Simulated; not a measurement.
## CsH: the effect of functional

CsH:

```xyz
2
Lattice="0.0000 3.1666 3.1666 3.1666 0.0000 3.1666 3.1666 3.1666 0.0000" Properties=species:S:1:pos:R:3 pbc="T T T"
Cs    0.0000    0.0000    0.0000
H     3.1666    3.1666    3.1666
```

The cell isn't the ideal one: volume scaled by 0.98.

Alike in all runs:

* Program: an electronic-structure code
* Task: single point
* Potentials or basis: built-in PAW
* k mesh: 7 × 7 × 7
* Occupations: fermi-dirac, width 0.05 eV
* Spin: no spin polarisation

```tsv
functional	cutoff	gap on the mesh (eV)	pressure (GPa)
LDA	420 eV (not typed: the program's choice for these potentials)	?	?
PBEsol	420 eV (not typed: the program's choice for these potentials)	2.39	-0.4
r2SCAN	500 eV (not typed: the program's choice for these potentials)	2.89	0.2
```

What does the run with functional LDA give?

gap on the mesh 2.21 eV; pressure -1.1 GPa.

Caveats: odd divisions of the mesh miss points on the zone boundary, where band edges often lie, so the gap on the mesh can be too wide; spin-orbit coupling is left out, which moves the levels of the heavy elements; the PAW data sets come from PBE, with cores solved anew for the run's functional, which leaves a small shift of forces and pressure.

A k mesh can miss the band edges.

Runs at the PBE level aren't shown here.

Wall times with 2 atoms in the input: LDA single point, 0.55 s; PBEsol single point, 0.62 s; r2SCAN single point, 2 s. They ran on 2 threads of Arm Neoverse V2. Launch command: `dft run input.yaml --threads 2 --pin off --max-ram 5632MiB --backend cpu --events-out ev --progress --plain --runs-dir out`. Each time covers all that its run computed. The hosts were shared, so the times are rough. The program was a development build.
